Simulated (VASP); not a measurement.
# SiO2 (Quartz) (P3_121) in VASP: further runs

One crystal, SiO2 (Quartz), is run at these levels: PBEsol; tasks: relaxation of shape and atoms at fixed volume.

All numbers are computed with VASP 6.6.1; they aren't measurements. Logs are shortened: lines on timing, memory, paths and dates and some standing lists are left out, and cuts for length are marked.

### Step 1. Starting point

Symmetry: P3_121, No. 152, trigonal system. The conventional cell has a = 4.949 Å, b = 4.949 Å, c = 5.444 Å, α = 90.00°, β = 90.00°, γ = 120.00°. Si (site symmetry 2) is surrounded by 4 O at 1.62 Å. O (site symmetry 1) has 2 Si at 1.62 Å as nearest neighbours.

### Step 2. Relaxation of shape and atoms at fixed volume, PBEsol

Input file INCAR:

```
SYSTEM = SiO2
PREC     = Accurate       ! precision mode
ENCUT    = 600            ! plane-wave cutoff, eV
EDIFF    = 1E-7           ! SCF threshold, eV
ISMEAR   = 0              ! smearing method
SIGMA    = 0.03           ! smearing width, eV
LREAL    = .False.        ! projectors in reciprocal space
LASPH    = .True.         ! aspherical terms in the spheres
NELM     = 80             ! most SCF steps
ALGO     = Fast           ! electronic algorithm
ISIF     = 4              ! what is computed and relaxed
LWAVE    = .False.        ! write WAVECAR
LCHARG   = .False.        ! write CHGCAR
GGA      = PS             ! functional
IBRION   = 2              ! ionic algorithm
NSW      = 40             ! ionic steps
EDIFFG   = -0.01          ! ionic threshold
KPAR     = 4
```

Input file KPOINTS:

```
Automatic mesh
0
Gamma
  6 6 5
  0 0 0
```

Input file POSCAR:

```
SiO2                                    
1.0
    4.9492927062      0.0000000000      0.0000000000
   -2.4746463531      4.2862132143      0.0000000000
   -0.0000000000      0.0000000000      5.4443870496
  Si              O             
     3     6
Direct
     0.5301790380990701    1.0000000000000000    0.3333333332999970
     0.0000000000000000    0.5301790380990701    0.6666666667000030
     0.4698209619009299    0.4698209619009299    0.0000000000000000
     0.1450507519331771    0.4127928090358781    0.8814986889813832
     0.5872071909641220    0.7322579428972990    0.2148320222813802
     0.2677420571027010    0.8549492480668229    0.5481653556813861
     0.4127928090358781    0.1450507519331771    0.1185013110186168
     0.7322579428972990    0.5872071909641220    0.7851679777186198
     0.8549492480668229    0.2677420571027010    0.4518346443186139
```

Potentials or basis: VASP PAW PBE potentials, release 64 (Si, O).

The run is started by

```bash
$ cat potpaw_PBE.64/Si/POTCAR potpaw_PBE.64/O/POTCAR > POTCAR
$ mpirun -np 4 vasp_std > vasp.out
```

OUTCAR:

```text
SYSTEM = SiO2
   PREC = Accurate
   ENCUT = 600
   EDIFF = 1E-7
   ISMEAR = 0
   LREAL = .False.
   LASPH = .True.
   NELM = 80
   ISIF = 4
   GGA = PS
   IBRION = 2
   NSW = 40
   EDIFFG = -0.01

 ion  position               nearest neighbor table
   1  0.530  0.000  0.333-   5 1.62   9 1.62   7 1.62   6 1.62   3 3.08   3 3.08   2 3.08   2 3.08

   2  0.000  0.530  0.667-   6 1.62   8 1.62   4 1.62   9 1.62   3 3.08   3 3.08   1 3.08   1 3.08

   3  0.470  0.470  0.000-   7 1.62   4 1.62   5 1.62   8 1.62   1 3.08   1 3.08   2 3.08   2 3.08

   4  0.145  0.413  0.881-   3 1.62   2 1.62
   5  0.587  0.732  0.215-   1 1.62   3 1.62
   6  0.268  0.855  0.548-   2 1.62   1 1.62
   7  0.413  0.145  0.119-   3 1.62   1 1.62
   8  0.732  0.587  0.785-   2 1.62   3 1.62
   9  0.855  0.268  0.452-   1 1.62   2 1.62

  LATTYP: Found a hexagonal cell.
 ALAT       =     4.9492927062
 C/A-ratio  =     1.1000333528

  Lattice vectors:

 A1 = (   4.9492927062,   0.0000000000,   0.0000000000)
 A2 = (  -2.4746463531,   4.2862132143,   0.0000000000)
 A3 = (   0.0000000000,   0.0000000000,   5.4443870496)

Analysis of symmetry for initial positions (statically):
=====================================================================
 Subroutine PRICEL returns:
 Original cell was already a primitive cell.

 Routine SETGRP: Setting up the symmetry group for a
 hexagonal supercell.

 Subroutine GETGRP returns: Found  6 space group operations
 (whereof  2 operations were pure point group operations)
 out of a pool of 24 trial point group operations.

The static configuration has the point symmetry C_2 .
 The point group associated with its full space group is D_3 .

Analysis of symmetry for dynamics (positions and initial velocities):
=====================================================================
 Subroutine PRICEL returns:
 Original cell was already a primitive cell.

 Routine SETGRP: Setting up the symmetry group for a
 hexagonal supercell.

 Subroutine GETGRP returns: Found  6 space group operations
 (whereof  2 operations were pure point group operations)
 out of a pool of 24 trial point group operations.

The dynamic configuration has the point symmetry C_2 .
 The point group associated with its full space group is D_3 .

 Subroutine INISYM returns: Found  6 space group operations
 (whereof  2 operations are pure point group operations),
 and found     1 'primitive' translations

[... 114 lines left out ...]
   ISIF   =      4    stress and relaxation
   ISYM   =      2    0-nonsym 1-usesym 2-fastsym
   POTIM  = 0.5000    time-step for ionic-motion
   TEBEG  =    0.0;   TEEND  =   0.0 temperature during run
   PSTRESS=    0.0 pullay stress
   NELECT =      48.0000    total number of electrons
   NUPDOWN=      -1.0000    fix difference up-down
   EMIN   =  10.00;   EMAX   =-10.00  energy-range for DOS
   EFERMI =   0.00;   METHOD = LEGACY
   ISMEAR =     0;   SIGMA  =   0.03  broadening in eV -4-tet -1-fermi 0-gaus
   EFERMI_NEDOS =   21; number of points for ismear=-14 and -15
   IALGO  =     68    algorithm
   IMIX   =      4    mixing-type and parameters
     AMIX     =   0.40;   BMIX     =  1.00
     AMIX_MAG =   1.60;   BMIX_MAG =  1.00
  volume/ion in A,a.u.               =      12.83        86.60
  Fermi-wavevector in a.u.,A,eV,Ry     =   1.221706  2.308689 20.307578  1.492565
  Thomas-Fermi vector in A             =   2.356879
   LORBIT       =      0    0 simple, 1 ext, 2 COOP (PROOUT), +10 PAW based schemes
   GGA     = PS    functional components
   LHFCALC =     F    Hartree Fock is set to
   AEXX    =    0.0000 exact exchange contribution
   IVDW    =     0    specifies the selected vdW correction
   LEPSILON=     F    determine dielectric tensor
   LRPA    =     F    only Hartree local field effects (RPA)
 conjugate gradient relaxation of ions
 non-spin polarized calculation
 RMM-DIIS sequential band-by-band and
 Gauss-broadening in eV      SIGMA  =   0.03
  energy-cutoff  :      600.00
  volume of cell :      115.50
 maximum number of plane-waves:      3876
   NGX = 19   NGY = 19   NGZ = 21

 number of electron      48.0000005 magnetization

 Free energy of the ion-electron system (eV)
  ---------------------------------------------------
  ext. energy  EPLUGINS =         0.00000000
  ---------------------------------------------------
  free energy    TOTEN  =       -74.03005320 eV

  energy without entropy =      -74.03005320  energy(sigma->0) =      -74.03005320

 E-fermi :   1.0359     XC(G=0):  -9.3370

 val. band max:        0.8550762925   @ k =   0.3333   0.3333   0.0000
 cond. band min:       6.5670898698   @ k =   0.0000   0.0000   0.0000
 fundamental gap:      5.7120135772
 Fermi energy:         1.0359436393

 k-point     1 :       0.0000    0.0000    0.0000
  band No.  band energies     occupation
      1     -18.4081      2.00000
      2     -16.9004      2.00000
      3     -16.9004      2.00000
      4     -16.2605      2.00000
      5     -16.2361      2.00000
      6     -16.2361      2.00000
[... 757 lines left out ...]
     28      10.4573      0.00000
     29      10.8321      0.00000

 [... further k-points ...]
[... 5 lines left out ...]
  --------------------------------------------------------------------------------------
  -------------------------------------------------------------------------------------
  Total       -0.0072925     -0.0072925     -0.0066933      0.0000000     -0.0000000      0.0000000
  in kB       -0.1011627     -0.1011627     -0.0928511      0.0000000     -0.0000000      0.0000000
  external PRESSURE =      -0.0983921 kB  Pullay stress =       0.0000000 kB

 VOLUME and BASIS-vectors are now :
 -----------------------------------------------------------------------------
  energy-cutoff  :      600.00
  volume of cell :      115.50
      direct lattice vectors                 reciprocal lattice vectors
     4.949292706  0.000000000  0.000000000     0.202049072  0.116653086  0.000000000
    -2.474646353  4.286213214  0.000000000     0.000000000  0.233306173  0.000000000
     0.000000000  0.000000000  5.444387050     0.000000000  0.000000000  0.183675406

 POSITION                                       TOTAL-FORCE (eV/Angst)
 -----------------------------------------------------------------------------------
      2.62401      0.00000      1.81480         0.001948     -0.000000      0.000000
     -1.31201      2.27246      3.62959        -0.000974      0.001687      0.000000
      1.16264      2.01375      0.00000        -0.000974     -0.001687      0.000000
     -0.30362      1.76932      4.79922         0.001658     -0.004482      0.000807
      1.09418      3.13861      1.16963         0.003053      0.003677      0.000807
     -0.79056      3.66449      2.98442        -0.004711      0.000805      0.000807
      1.68408      0.62172      0.64517        -0.004711     -0.000805     -0.000807
      2.17103      2.51690      4.27476         0.001658      0.004482     -0.000807
      3.56883      1.14760      2.45996         0.003053     -0.003677     -0.000807
 -----------------------------------------------------------------------------------
    total drift:                                0.000001      0.000002      0.000000

  FREE ENERGIE OF THE ION-ELECTRON SYSTEM (eV)
  ---------------------------------------------------
  free  energy   TOTEN  =       -74.0300532015 eV

  energy  without entropy=      -74.0300532015  energy(sigma->0) =      -74.03005320

 reached required accuracy - stopping structural energy minimisation
```

CONTCAR:

```text
SiO2
   1.00000000000000
     4.9492927061999996    0.0000000000000000    0.0000000000000000
    -2.4746463530999998    4.2862132143000000    0.0000000000000000
     0.0000000000000000    0.0000000000000000    5.4443870496000004
  Si              O
     3     6
Direct
     0.5301790380990710    0.0000000000000000    0.3333333332999970
     0.0000000000000000    0.5301790380990710    0.6666666667000030
     0.4698209619009290    0.4698209619009290    0.0000000000000000
     0.1450507519331765    0.4127928090358779    0.8814986889813810
     0.5872071909641221    0.7322579428972986    0.2148320222813780
     0.2677420571027014    0.8549492480668235    0.5481653556813839
     0.4127928090358779    0.1450507519331765    0.1185013110186190
     0.7322579428972986    0.5872071909641221    0.7851679777186220
     0.8549492480668235    0.2677420571027014    0.4518346443186161

  0.00000000E+00  0.00000000E+00  0.00000000E+00
  0.00000000E+00  0.00000000E+00  0.00000000E+00
  0.00000000E+00  0.00000000E+00  0.00000000E+00
  0.00000000E+00  0.00000000E+00  0.00000000E+00
  0.00000000E+00  0.00000000E+00  0.00000000E+00
  0.00000000E+00  0.00000000E+00  0.00000000E+00
  0.00000000E+00  0.00000000E+00  0.00000000E+00
  0.00000000E+00  0.00000000E+00  0.00000000E+00
  0.00000000E+00  0.00000000E+00  0.00000000E+00
```

Wall time 21 s (4 MPI ranks of Intel Xeon 6975P-C (Granite Rapids), shared host); peak memory 0.3 GiB.

Results:

- Free energy: -74.0301 eV
- Pressure after relaxing: 0.0 GPa
- Largest force after relaxing: 0.005 eV/Å
- Band gap on the k mesh: 5.71 eV, indirect (least direct gap 6.02 eV)

Forces on the atoms (eV/Å):
```
Si   0.002  0.000  0.000
Si  -0.001  0.002  0.000
Si  -0.001 -0.002  0.000
O    0.002 -0.004  0.001
O    0.003  0.004  0.001
O   -0.005  0.001  0.001
O   -0.005 -0.001 -0.001
O    0.002  0.004 -0.001
O    0.003 -0.004 -0.001
```

Final structure:
```cif
data_structure
_symmetry_space_group_name_H-M 'P 1'
_symmetry_Int_Tables_number 1
_cell_length_a 4.9493
_cell_length_b 4.9493
_cell_length_c 5.4444
_cell_angle_alpha 90.000
_cell_angle_beta 90.000
_cell_angle_gamma 120.000
_cell_volume 115.50
loop_
_atom_site_label
_atom_site_type_symbol
_atom_site_fract_x
_atom_site_fract_y
_atom_site_fract_z
_atom_site_occupancy
Si1 Si 0.53018 0.00000 0.33333 1
Si2 Si 0.00000 0.53018 0.66667 1
Si3 Si 0.46982 0.46982 0.00000 1
O1 O 0.14505 0.41279 0.88150 1
O2 O 0.58721 0.73226 0.21483 1
O3 O 0.26774 0.85495 0.54817 1
O4 O 0.41279 0.14505 0.11850 1
O5 O 0.73226 0.58721 0.78517 1
O6 O 0.85495 0.26774 0.45183 1
```

Caveat: the relaxation stopped at its first step, so nothing moved; the PAW data sets were made with another functional, which shifts forces and pressure a little; an odd mesh through Γ misses points on the zone boundary, where band edges often lie.

### Step 3. Relaxation of shape and atoms at fixed volume, PBEsol (a relaxed cell with its volume scaled by 1.02)

INCAR is that of step 2.

KPOINTS is that of step 2.

Changes to POSCAR since step 2:

```diff
@@ -2,5 +2,5 @@
 1.0
-    4.9492927062      0.0000000000      0.0000000000
-   -2.4746463531      4.2862132143      0.0000000000
-   -0.0000000000      0.0000000000      5.4443870496
+    4.9820704344      0.0000000000      0.0000000000
+   -2.4910352171      4.3145995595      0.0000000000
+   -0.0000000000      0.0000000000      5.4804436437
   Si              O
```

Potentials or basis: VASP PAW PBE potentials, release 64 (Si, O).

The run is started by

```bash
$ cat potpaw_PBE.64/Si/POTCAR potpaw_PBE.64/O/POTCAR > POTCAR
$ mpirun -np 4 vasp_std > vasp.out
```

OUTCAR:

```text
SYSTEM = SiO2
   PREC = Accurate
   ENCUT = 600
   EDIFF = 1E-7
   ISMEAR = 0
   LREAL = .False.
   LASPH = .True.
   NELM = 80
   ISIF = 4
   GGA = PS
   IBRION = 2
   NSW = 40
   EDIFFG = -0.01

 ion  position               nearest neighbor table
   1  0.530  0.000  0.333-   5 1.63   9 1.63   7 1.63   6 1.63   3 3.10   3 3.10   2 3.10   2 3.10

   2  0.000  0.530  0.667-   6 1.63   8 1.63   4 1.63   9 1.63   3 3.10   3 3.10   1 3.10   1 3.10

   3  0.470  0.470  0.000-   7 1.63   4 1.63   5 1.63   8 1.63   1 3.10   1 3.10   2 3.10   2 3.10

   4  0.145  0.413  0.881-   3 1.63   2 1.63
   5  0.587  0.732  0.215-   1 1.63   3 1.63
   6  0.268  0.855  0.548-   2 1.63   1 1.63
   7  0.413  0.145  0.119-   3 1.63   1 1.63
   8  0.732  0.587  0.785-   2 1.63   3 1.63
   9  0.855  0.268  0.452-   1 1.63   2 1.63

  LATTYP: Found a hexagonal cell.
 ALAT       =     4.9820704344
 C/A-ratio  =     1.1000333528

  Lattice vectors:

 A1 = (   4.9820704344,   0.0000000000,   0.0000000000)
 A2 = (  -2.4910352171,   4.3145995595,   0.0000000000)
 A3 = (   0.0000000000,   0.0000000000,   5.4804436437)

[... 201 lines left out ...]
  Total       -2.6291817     -2.6291817     -2.6746126     -0.0000000      0.0000000      0.0000000
  in kB      -35.7573320    -35.7573320    -36.3752004     -0.0000000      0.0000000      0.0000000
  external PRESSURE =     -35.9632881 kB  Pullay stress =       0.0000000 kB
[... 110 lines left out ...]
  FREE ENERGIE OF THE ION-ELECTRON SYSTEM (eV)
  ---------------------------------------------------
  free  energy   TOTEN  =       -74.0232313252 eV

  energy  without entropy=      -74.0232313252  energy(sigma->0) =      -74.02323133

[... ionic steps 4 to 9 ...]

--------------------------------------- Ionic step       10  -------------------------------------------

 number of electron      48.0000008 magnetization

------------------------ aborting loop because EDIFF is reached ----------------------------------------
[... 81 lines left out ...]
--------------------------------------- Ionic step       12  -------------------------------------------

 number of electron      48.0000005 magnetization

 Free energy of the ion-electron system (eV)
  ---------------------------------------------------
  ext. energy  EPLUGINS =         0.00000000
  ---------------------------------------------------
  free energy    TOTEN  =       -74.03119183 eV

  energy without entropy =      -74.03119183  energy(sigma->0) =      -74.03119183

 E-fermi :   0.8391     XC(G=0):  -9.2147

 val. band max:        0.7042208155   @ k =   0.3333   0.3333   0.0000
 cond. band min:       6.3686939288   @ k =   0.0000   0.0000   0.0000
 fundamental gap:      5.6644731132
 Fermi energy:         0.8391381991

 k-point     1 :       0.0000    0.0000    0.0000
  band No.  band energies     occupation
      1     -18.5362      2.00000
      2     -17.0465      2.00000
      3     -17.0465      2.00000
      4     -16.4285      2.00000
      5     -16.3910      2.00000
      6     -16.3910      2.00000
[... 757 lines left out ...]
     28      10.1555      0.00000
     29      10.5370      0.00000

 [... further k-points ...]
[... 5 lines left out ...]
  --------------------------------------------------------------------------------------
  -------------------------------------------------------------------------------------
  Total       -0.4817665     -0.4817665     -0.3818489     -0.0000000     -0.0000000     -0.0000000
  in kB       -6.5521092     -6.5521092     -5.1932125     -0.0000000     -0.0000000     -0.0000000
  external PRESSURE =      -6.0991436 kB  Pullay stress =       0.0000000 kB
[... 24 lines left out ...]
  FREE ENERGIE OF THE ION-ELECTRON SYSTEM (eV)
  ---------------------------------------------------
  free  energy   TOTEN  =       -74.0311918303 eV

  energy  without entropy=      -74.0311918303  energy(sigma->0) =      -74.03119183

 reached required accuracy - stopping structural energy minimisation
```

OSZICAR:

```text
N       E                     dE             d eps       ncg     rms          rms(c)
DAV:   1     0.332788685752E+03    0.33279E+03   -0.27316E+04  1566   0.170E+03
DAV:   2    -0.591754054768E+02   -0.39196E+03   -0.38125E+03  2086   0.351E+02
DAV:   3    -0.821473437187E+02   -0.22972E+02   -0.22892E+02  1821   0.958E+01
[... 109 lines left out ...]
RMM:   2    -0.740312009619E+02   -0.10325E-02   -0.11833E-02  1566   0.760E-01    0.565E-02
RMM:   3    -0.740312152545E+02   -0.14293E-04   -0.93280E-04  1566   0.224E-01    0.385E-02
RMM:   4    -0.740311865093E+02    0.28745E-04   -0.25218E-04  1567   0.102E-01    0.675E-03
RMM:   5    -0.740311913591E+02   -0.48497E-05   -0.44410E-05  1708   0.363E-02    0.371E-03
RMM:   6    -0.740311917873E+02   -0.42823E-06   -0.38088E-06  1619   0.133E-02    0.930E-04
RMM:   7    -0.740311918303E+02   -0.42998E-07   -0.78128E-07  1368   0.548E-03
  12 F= -.74031192E+02 E0= -.74031192E+02  d E =-.878398E-03
```

CONTCAR:

```text
SiO2
   1.00000000000000
     4.9877550099681454   -0.0000000000116310    0.0000000000000000
    -2.4938775048940314    4.3195225463843565    0.0000000000000000
     0.0000000000000000    0.0000000000000000    5.4679585706118488
  Si              O
     3     6
Direct
     0.5266561515046355    0.9999999999999970    0.3333333332999970
     0.0000000000000020    0.5266561515046456    0.6666666667000030
     0.4733438484953625    0.4733438484953576    0.0000000000000000
     0.1528741691443543    0.4141433965508343    0.8763149297527867
     0.5858566034491637    0.7387307725935075    0.2096482630527838
     0.2612692274064821    0.8471258308556582    0.5429815964527896
     0.4141433965508303    0.1528741691443393    0.1236850702472133
     0.7387307725935224    0.5858566034491748    0.7903517369472163
     0.8471258308556475    0.2612692274064861    0.4570184035472103

  0.00000000E+00  0.00000000E+00  0.00000000E+00
  0.00000000E+00  0.00000000E+00  0.00000000E+00
  0.00000000E+00  0.00000000E+00  0.00000000E+00
  0.00000000E+00  0.00000000E+00  0.00000000E+00
  0.00000000E+00  0.00000000E+00  0.00000000E+00
  0.00000000E+00  0.00000000E+00  0.00000000E+00
  0.00000000E+00  0.00000000E+00  0.00000000E+00
  0.00000000E+00  0.00000000E+00  0.00000000E+00
  0.00000000E+00  0.00000000E+00  0.00000000E+00
```

Wall time 1.9 min (4 MPI ranks of Intel Xeon 6975P-C (Granite Rapids), shared host); peak memory 0.31 GiB.

Results:

```
Free energy                  : -74.0312 eV
Energy gained by relaxing    : 2.4 meV/atom
Ionic steps                  : 12
Pressure after relaxing      : -0.6 GPa
Largest force after relaxing : 0.006 eV/Å
Band gap on the k mesh       : 5.66 eV, indirect (least direct gap 6.00 eV)
```

Forces in eV/Å, atoms in the order of the input:
```
Si  -0.006  0.000  0.000
Si   0.003 -0.005  0.000
Si   0.003  0.005  0.000
O    0.001  0.001  0.001
O   -0.001  0.000  0.001
O    0.000 -0.001  0.001
O    0.000  0.001 -0.001
O    0.001 -0.001 -0.001
O   -0.001  0.000 -0.001
```

The path:
```tsv
step	energy change (eV)	largest force (eV/Å)	pressure (GPa)
1	0.0000	0.2054	-3.60
2	-0.0096	0.1181	-2.77
3	-0.0141	0.0975	-1.70
4	-0.0160	0.1513	-1.46
5	-0.0160	0.1625	-1.44
6	-0.0168	0.1481	-1.39
7	-0.0189	0.1055	-1.23
8	-0.0210	0.0485	-0.91
9	-0.0212	0.0385	-0.80
10	-0.0213	0.0340	-0.78
11	-0.0218	0.0220	-0.72
12	-0.0220	0.0061	-0.61
```

Final structure:
```
Si O
1.0
     4.98776    0.00000    0.00000
    -2.49388    4.31952    0.00000
     0.00000    0.00000    5.46796
Si O
3 6
Direct
  0.52666 0.00000 0.33333
  0.00000 0.52666 0.66667
  0.47334 0.47334 0.00000
  0.15287 0.41414 0.87631
  0.58586 0.73873 0.20965
  0.26127 0.84713 0.54298
  0.41414 0.15287 0.12369
  0.73873 0.58586 0.79035
  0.84713 0.26127 0.45702
```

Caveat: the PAW data sets were made with another functional, which shifts forces and pressure a little; an odd mesh through Γ misses points on the zone boundary, where band edges often lie.
